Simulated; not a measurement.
Space group Pm-3m (No. 221). a = 3.237 Å, b = 3.237 Å, c = 3.237 Å, α = 90.00°, β = 90.00°, γ = 90.00°
| atom | site | symmetry | x | y | z |
| --- | --- | --- | --- | --- | --- |
| Sc | 1b | m-3m | 0.5000 | 0.5000 | 0.5000 |
| Cu | 1a | m-3m | 0.0000 | 0.0000 | 0.0000 |

Equation of state of this ScCu structure (not necessarily the ground state), with shape and atoms relaxed at each volume where symmetry leaves them free. It has no gap at any of these volumes. Level of theory: DFT r2SCAN, scalar-relativistic, plane waves, PAW.

Plane waves to 500 eV, a k mesh through Γ of 14×14×14 on the computed 2-atom cell and Gaussian smearing (0.10 eV); no spin polarisation.

```tsv
V (Å³/atom)	E − E(largest V) (meV/atom)	P (GPa)
14.924	47.06	15.90
15.433	4.53	10.94
15.942	-23.39	6.70
16.450	-38.80	3.07
16.959	-43.50	-0.04
17.468	-39.02	-2.71
17.977	-26.70	-4.98
18.655	0.00	-7.52
```

Problem. Fit a third-order Birch–Murnaghan equation to E(V).

Solution. V0 = 16.95 Å³/atom, B0 = 96 GPa, B0' = 4.1.

Wall time of the runs with 2 atoms in the input, where recorded: r2SCAN single point (7 runs), 9.7 to 14 s each on one thread of Arm Neoverse V1; r2SCAN cell relaxation, 41 s on one thread of Arm Neoverse V2. This isn't a like-for-like benchmark. The hosts were shared, so the times are rough. The program was a development build.
